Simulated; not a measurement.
# GeS (Cmcm), axial (c/a) deformation path

The calculation used an electronic-structure code, DFT PBE+D3(BJ), scalar-relativistic, plane waves, PAW. Settings: plane waves to 420 eV, k-mesh 10×10×10 (Γ-centred), Gaussian smearing 0.05 eV. No spin polarisation. Energies are free energies at this smearing, counted from the undisturbed cell; pressure is positive in compression.

Reference structure (as given, not relaxed at this level; it stands at 0.0 GPa; this form isn't the usual structure):

```
CELL_PARAMETERS angstrom
1.93412 -5.52900 0.00000
1.93412 5.52900 0.00000
0.00000 0.00000 3.86175
ATOMIC_POSITIONS crystal
Ge 0.86170 0.13830 0.25000
Ge 0.13830 0.86170 0.75000
S 0.64910 0.35090 0.25000
S 0.35090 0.64910 0.75000
```

At fixed volume and fractional coordinates, lengths along (0.000, 0.000, 1.000) are scaled against those across it; ρ is that ratio over its starting value.

| ρ | ΔE (meV/atom) | pressure (GPa) | gap on the mesh (eV) |
| --- | --- | --- | --- |
| 0.850 | 81.8 | -1.2 | 0.00 |
| 0.920 | 21.7 | -0.8 | 0.00 |
| 1.000 | 0.0 | 0.0 | 0.64 |
| 1.100 | 26.4 | 3.3 | 0.68 |
| 1.200 | 89.1 | 4.1 | 0.24 |

Where the gap reads zero the k-mesh, chosen for the insulator, is on the coarse side.

Time and hardware: 5 of the runs behind this (PBE+D3(BJ) single point; inputs of 4 atoms) needed 34 to 41 s of wall time each (median 39 s), on one thread (processor not recorded). Launch command: `dft run input.yaml --threads 1 --pin off --max-ram 1228MiB --backend cpu --events-out ev --progress --plain --runs-dir out`. The program was a development build.
